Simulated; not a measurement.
# SnAu: frozen-core PAW against all-electron methods

```xyz
4
Lattice="4.3140 0.0000 0.0000 -2.1570 3.7360 0.0000 0.0000 0.0000 5.5120" Properties=species:S:1:pos:R:3 pbc="T T T"
Sn    0.0000    2.4907    1.3780
Sn    2.1570    1.2453    4.1340
Au    0.0000    0.0000    0.0000
Au    0.0000    0.0000    2.7560
```

Atom numbers follow the list: Sn1, Sn2, Au3, Au4.

The geometry is COD entry 9008883, unchecked; take it as a test cell. It is an old determination, and later ones may differ.

No spin–orbit coupling, which matters for the heavy atoms here.

Levels of theory: DFT, PBE, PAW with the program's default frozen-core files, scalar-relativistic; DFT, PBE, all-electron PAW with datasets made for the crystal, scalar-relativistic; DFT, PBE, all-electron LAPW, scalar-relativistic.

For PAW: a Γ-centred 10×10×7 k mesh, Fermi–Dirac smearing of 0.08 eV, cutoff 420 eV, no spin polarisation. The crystal-made all-electron datasets (AE datasets) take a cutoff of 260 eV at this cell. LAPW targets a basis error of 1 meV/atom. The runs share mesh, smearing and spin set-up. Plane-wave (PAW) pressures include the program's estimate of the Pulay term.

Stress and pressure are positive in compression.

No spin–orbit coupling: at heavy atoms the gradients can be off by tens of per cent for that reason.

In a metal, gradients converge slowly with the k mesh: the values move by tens of per cent from one mesh to another, at times in sign, so only the comparison on one mesh counts.

Levels count from the Fermi level.

```json
{"quantity": "pressure (GPa)", "PAW": "6.58", "AE datasets": "6.57", "LAPW": "6.57"}
{"quantity": "stress xx (GPa)", "PAW": "6.20", "AE datasets": "6.19", "LAPW": "6.19"}
{"quantity": "stress zz (GPa)", "PAW": "7.33", "AE datasets": "7.32", "LAPW": "7.32"}
{"quantity": "highest filled level at L (eV)", "PAW": "-3.957", "AE datasets": "-3.957", "LAPW": "-3.957"}
{"quantity": "lowest empty level at L (eV)", "PAW": "0.541", "AE datasets": "0.541", "LAPW": "0.541"}
{"quantity": "highest filled level at H (eV)", "PAW": "-2.318", "AE datasets": "-2.318", "LAPW": "-2.318"}
{"quantity": "lowest empty level at H (eV)", "PAW": "5.080", "AE datasets": "5.080", "LAPW": "5.080"}
{"quantity": "field gradient Vzz at Sn1 (10²¹ V/m²)", "PAW": "0.97", "AE datasets": "?", "LAPW": "–"}
{"quantity": "field gradient Vzz at Au3 (10²¹ V/m²)", "PAW": "?", "AE datasets": "?", "LAPW": "–"}
```

(1) Fill in "AE datasets" for the row "field gradient Vzz at Sn1 (10²¹ V/m²)".

(2) What belongs in the row "field gradient Vzz at Au3 (10²¹ V/m²)", column "AE datasets"?

(3) What belongs in the row "field gradient Vzz at Au3 (10²¹ V/m²)", column "PAW"?

Results:

(1) 1.09.

(2) -11.43.

(3) -11.31.

Run times: 3 timed runs behind this (inputs of 4 atoms) took 44 s to 3.8 min of wall time each, on one thread (processor not recorded). The program was a development build.
